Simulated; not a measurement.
TiRh: from pressures at one cell to lattice constants

```yaml
crystal:
  lattice:
    - [2.98800, 0.00000, 0.00000]
    - [0.00000, 2.98800, 0.00000]
    - [0.00000, 0.00000, 3.35000]
  atoms:
    - { symbol: Ti, position: [0.50000, 0.50000, 0.50000] }
    - { symbol: Rh, position: [0.00000, 0.00000, 0.00000] }
```

Conventional cell: a = 2.988 Å, b = 2.988 Å, c = 3.350 Å, α = 90.00°, β = 90.00°, γ = 90.00°. Ti (atom 1) is surrounded by 8 Rh at 2.70 Å and 4 Ti at 2.99 Å. Rh (atom 2) has 8 Ti at 2.70 Å and 4 Rh at 2.99 Å as nearest neighbours.

The cell is COD entry 1523124, as deposited and not checked against the literature; nothing was relaxed.

Spin polarisation is left out, and whether a magnetic state lies lower isn't shown here.

All-electron LAPW, scalar-relativistic.

Numerical set-up: a Γ-centred 14×14×12 k mesh, Fermi–Dirac smearing of 0.05 eV, basis error target 0.25 meV/atom, no spin polarisation.

With PBE, a Birch–Murnaghan fit over five volumes gives V0 = 14.99 Å³/atom, B0 = 188.9 GPa and B0′ = 4.41. At the listed cell (14.95 Å³/atom) the functionals give these pressures:

```csv
functional,P (GPa)
PBE,0.49
LDA,-11.96
PBEsol,-6.76
r²SCAN,-3.08
```

(1) Taking the stiffness at this cell, B = B0 + B0′P = 191.0 GPa, to hold for all functionals, estimate each one's zero-pressure volume for this shape.

(2) A second LDA run at V/V(cell) = 1.04 gives -17.99 GPa. Use both LDA points to improve its estimate.

(3) A second PBEsol run at V/V(cell) = 1.04 gives -13.15 GPa. Use both PBEsol points to improve its estimate.

(4) A second r²SCAN run at V/V(cell) = 0.96 gives 5.46 GPa. Use both r²SCAN points to improve its estimate.

Answers

(1) Murnaghan's form from the cell, V0 = V (1 − B0′P/B)^(−1/B0′), gives LDA 14.15, PBEsol 14.47, r²SCAN 14.72 Å³/atom, against 14.99 for PBE; in length, LDA -1.9 %, PBEsol -1.2 %, r²SCAN -0.6 % from PBE. Each functional's own stiffness differs, by 20 to 30 % at times, and the shifts of volume are uncertain by as much.

(2) The mean modulus over that step is −ΔP/Δln V = 154 GPa. A Murnaghan curve with the same B0′ through both points has B0 = 220 GPa and V0 = 14.05 Å³/atom, which replaces the first estimate of 14.15.

(3) The mean modulus over that step is −ΔP/Δln V = 163 GPa. A Murnaghan curve with the same B0′ through both points has B0 = 207 GPa and V0 = 14.44 Å³/atom, which replaces the first estimate of 14.47.

(4) The mean modulus over that step is −ΔP/Δln V = 209 GPa. A Murnaghan curve with the same B0′ through both points has B0 = 204 GPa and V0 = 14.72 Å³/atom, which confirms the first estimate of 14.72.

Timing: 11 timed runs behind this (inputs of 2 atoms) took 46 s to 3.6 min of wall time each (median 2.8 min), on one thread (processor not recorded). The program was a development build.
